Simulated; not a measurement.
Ta2O5 (Cmmm) from a database structure, relaxed with r2SCAN in a PAW code. Space group Cmmm (No. 65), orthorhombic; a = 3.838 Å, b = 13.034 Å, c = 3.858 Å in the conventional setting, 13.78 Å³ an atom. Ta has 6 O at 1.90–2.21 Å; O has 2 Ta at 1.93 Å; O has 3 Ta at 1.99–2.21 Å; O has 2 Ta at 1.90 Å.

The axes x, y and z are those of this cell:
```
CELL_PARAMETERS angstrom
3.83784 0.00000 -0.02990
0.00000 3.85785 0.00000
-1.86810 0.00000 6.53166
ATOMIC_POSITIONS crystal
Ta 0.64572 0.00000 0.79143
Ta 0.35428 0.00000 0.20857
O 0.64949 0.50000 0.79895
O 0.35051 0.50000 0.20105
O 0.18511 0.00000 0.87021
O 0.81489 0.00000 0.12979
O 0.50000 0.00000 0.50000
```

Unstrained: With PBE the valence top lies at k = (-1/2, -1/2, 0.495) and the conduction bottom at Y, 2.266 eV higher; the smallest vertical gap, at Γ, is 2.884 eV. A second conduction valley, at Γ, lies only 37 meV higher, so their order isn't settled. The r2SCAN gap is indirect, 2.685 eV (k = (-1/2, -1/2, 0.495) to Y), below the direct gap of 3.321 eV at Γ. A second conduction valley, at Γ, lies only 38 meV higher, so their order isn't settled. With HSE06 the valence top lies at k = (-1/2, -1/2, 0.495) and the conduction bottom at Y, 3.651 eV higher; the smallest vertical gap, at Γ, is 4.247 eV. Meshes: PBE 8×6×8, r2SCAN 8×6×8, HSE06 4×4×4. Strains are changes of length per length. After each strain the atoms were relaxed again with r2SCAN within the symmetry that the strain leaves, so tilts or polar shifts that break it weren't tested; points keep the names that they have in the unstrained zone. The values are computed, spin-unpolarised, and not measurements.

(1) Apply uniaxial +3.0 % along z, other directions held. How far does the gap move, against the unstrained cell?

(2) Estimate what uniaxial +2.0 % along z, other directions held does to the gap.

(3) Apply uniaxial +1.0 % along z, other directions held. How far does the gap move, against the unstrained cell?

(4) Apply uniaxial -1.0 % along z, other directions held. How far does the gap move, against the unstrained cell?

(5) Apply uniaxial -3.0 % along z, other directions held. How far does the gap move, against the unstrained cell?

(6) Estimate what uniaxial -2.0 % along z, other directions held does to the gap.

(7) Order the strained cells by their HSE06 gap, smallest first.
A. uniaxial +3.0 % along z, other directions held
B. uniaxial -1.0 % along z, other directions held
C. uniaxial +2.0 % along z, other directions held
D. uniaxial +1.0 % along z, other directions held
E. uniaxial -2.0 % along z, other directions held
F. uniaxial -3.0 % along z, other directions held

Results:

(1) PBE: the gap goes from 2.266 to 2.295 eV (+0.029 eV); the edges go from (-1/2, -1/2, 0.495) → Y to (1/2, 1/2, 0) → Y. r2SCAN: the gap goes from 2.685 to 2.709 eV (+0.024 eV); the edges go from (-1/2, -1/2, 0.495) → Y to (1/2, 1/2, 0) → Y. HSE06: the gap goes from 3.651 to 3.678 eV (+0.027 eV); the edges go from (-1/2, -1/2, 0.495) → Y to (1/2, 1/2, 0) → Y. The r2SCAN energy rises by 14.6 meV an atom.

(2) PBE: the gap goes from 2.266 to 2.287 eV (+0.021 eV); the edges go from (-1/2, -1/2, 0.495) → Y to (-1/2, -1/2, -0.005) → Y. r2SCAN: the gap goes from 2.685 to 2.703 eV (+0.018 eV); the edges go from (-1/2, -1/2, 0.495) → Y to (-1/2, -1/2, -0.005) → Y. HSE06: the gap goes from 3.651 to 3.671 eV (+0.020 eV); the edges go from (-1/2, -1/2, 0.495) → Y to (-1/2, -1/2, -0.005) → Y. The r2SCAN energy rises by 6.7 meV an atom.

(3) PBE: the gap goes from 2.266 to 2.278 eV (+0.012 eV); the edges go from (-1/2, -1/2, 0.495) → Y to (1/2, 1/2, 0) → Y. r2SCAN: the gap goes from 2.685 to 2.695 eV (+0.010 eV); the edges go from (-1/2, -1/2, 0.495) → Y to (1/2, 1/2, 0) → Y. HSE06: the gap goes from 3.651 to 3.663 eV (+0.012 eV); the edges go from (-1/2, -1/2, 0.495) → Y to (1/2, 1/2, 0) → Y. The r2SCAN energy rises by 1.7 meV an atom.

(4) PBE: the gap goes from 2.266 to 2.252 eV (-0.014 eV); the edges go from (-1/2, -1/2, 0.495) → Y to (1/2, 1/2, 1/2) → Y. r2SCAN: the gap goes from 2.685 to 2.673 eV (-0.012 eV); the edges go from (-1/2, -1/2, 0.495) → Y to (1/2, 1/2, 1/2) → Y. HSE06: the gap goes from 3.651 to 3.637 eV (-0.014 eV); the edges go from (-1/2, -1/2, 0.495) → Y to (1/2, 1/2, 1/2) → Y. The r2SCAN energy rises by 1.8 meV an atom.

(5) PBE: the gap goes from 2.266 to 2.219 eV (-0.047 eV); the edges go from (-1/2, -1/2, 0.495) → Y to (1/2, 1/2, 1/2) → Y. r2SCAN: the gap goes from 2.685 to 2.642 eV (-0.043 eV); the edges go from (-1/2, -1/2, 0.495) → Y to (1/2, 1/2, 1/2) → Y. HSE06: the gap goes from 3.651 to 3.604 eV (-0.047 eV); the edges go from (-1/2, -1/2, 0.495) → Y to (1/2, 1/2, 1/2) → Y. The r2SCAN energy rises by 16.8 meV an atom.

(6) PBE: the gap goes from 2.266 to 2.236 eV (-0.030 eV); the edges go from (-1/2, -1/2, 0.495) → Y to (1/2, 1/2, 1/2) → Y. r2SCAN: the gap goes from 2.685 to 2.658 eV (-0.027 eV); the edges go from (-1/2, -1/2, 0.495) → Y to (1/2, 1/2, 1/2) → Y. HSE06: the gap goes from 3.651 to 3.621 eV (-0.030 eV); the edges go from (-1/2, -1/2, 0.495) → Y to (1/2, 1/2, 1/2) → Y. The r2SCAN energy rises by 7.3 meV an atom.

(7) F (3.60 eV), E (3.62 eV), B (3.64 eV), D (3.66 eV), C (3.67 eV), A (3.68 eV).

Spin-orbit coupling is left out, which matters wherever the heavy atoms make up the band edges.

Where an edge lies off the special points, it is a point of the mesh or the k point where a search put PBE's edge or least direct gap, reused for the other functionals, whose own edges may lie a little apart.

Coordinates of k points refer to the reciprocal vectors of the primitive cell of the runs.

The meshes of the hybrids are coarse, so their gaps aren't converged to the digits shown.

Wall times with 7 atoms in the input: PBE single point (7 runs), 8.7 to 10 s each on 2 threads; r2SCAN single point (7 runs), 21 to 26 s each on 2 threads; HSE06 single point (7 runs), 28 to 38 s each on one NVIDIA H100 GPU, with 2 threads. They ran on 2 threads of AMD EPYC 7R13 (Zen 3), plus one NVIDIA H100 GPU for 7 of the runs. This isn't a like-for-like benchmark. The hosts were shared, so the times are rough. The program was a development build.
